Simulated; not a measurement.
A run of the program:

The input input.yaml:

```yaml
crystal:
  lattice:
    - [3.4333277683, 0.0, 0.0]
    - [-1.7166638842, 2.9733490669, 0.0]
    - [0.0, 0.0, 6.39995]
  atoms:
    - { symbol: Ta, position: [0.0, 0.0, 0.010597] }
    - { symbol: Se, position: [0.6666666667, 0.3333333333, 0.743908] }
    - { symbol: S, position: [0.3333333333, 0.6666666667, 0.245495] }
kpoints:
  mp_grid: { grid: [9, 9, 4] }
  band_path:
    path:
      - [0.0, 0.0, 0.0]
      - [0.5, 0.0, 0.0]
      - [0.3333333333, 0.3333333333, 0.0]
      - [0.0, 0.0, 0.0]
      - [0.0, 0.0, 0.5]
      - [0.5, 0.0, 0.5]
      - [0.3333333333, 0.3333333333, 0.5]
      - [0.0, 0.0, 0.5]
    npoints: 8
scf:
  occupations: { method: fermi_dirac, width: 0.05 }
hamiltonian:
  xc: lda
  pseudopotentials: { kind: all_electron, lapw: { basis_error: 0.002 } }
output:
  forces: true
  stress: true
  eigenvalues: true
```

Potentials or basis: all-electron LAPW, scalar-relativistic.

Run with:

```bash
$ dft run input.yaml --threads 2 --pin off --max-ram 8192MiB --backend cpu --events-out ev --progress --plain --runs-dir out
```

Hardware: 2 threads of Arm Neoverse V2, on a shared host.

**Question.** How long does it take, and how much memory?

**Answer.** It took 29 s on 2 threads of Arm Neoverse V2 (shared host), peak memory 0.44 GiB. Counts: scf iterations 9, plane waves 659, k points 43, bands 49.
